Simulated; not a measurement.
## SnPt3: band structure with PBEsol

SnPt3:

```
Pt Sn
1.0
     4.00000    0.00000    0.00000
     0.00000    4.00000    0.00000
     0.00000    0.00000    4.00000
Pt Sn
3 1
Direct
  0.50000 0.50000 0.00000
  0.50000 0.00000 0.50000
  0.00000 0.50000 0.50000
  0.00000 0.00000 0.00000
```

```json
{"Program": "unnamed code", "Task": "band structure", "Functional": "PBEsol", "Potentials or basis": "all-electron LAPW, scalar-relativistic", "Cutoff": "239 eV (chosen from the basis error)", "Basis error allowed": "0.002 eV/atom", "k mesh": "7 × 7 × 7", "Occupations": "fermi-dirac, width 0.05 eV", "Spin": "no spin polarisation"}
```

```json
{"Pressure": "1.0 GPa", "Band gap along the path": "none (metal or under the smearing width)"}
```

Levels at the corners of the path, in eV from the Fermi level:
| point | band 72 | band 73 | band 74 | band 75 | band 76 | band 77 |
| --- | --- | --- | --- | --- | --- | --- |
| Γ | -1.30 | -0.46 | 0.08 | 0.08 | 0.08 | 2.89 |
| X | -2.43 | -1.19 | 0.09 | 1.76 | 3.86 | 3.86 |
| M | -2.15 | -1.98 | -1.63 | 0.86 | 0.86 | 5.03 |
| Γ | -1.30 | -0.46 | 0.08 | 0.08 | 0.08 | 2.89 |
| R | -2.16 | -0.88 | -0.37 | -0.37 | -0.37 | 0.88 |
| X | -2.43 | -1.19 | 0.09 | 1.76 | 3.86 | 3.86 |

Wall time 32 s on 2 threads of Intel(R) Xeon(R) Platinum 8259CL CPU @ 2.50GHz (Skylake/Cascade Lake) (shared host), peak memory 0.57 GiB.

Caveat: spin-orbit coupling is left out, which moves the levels of the heavy elements.
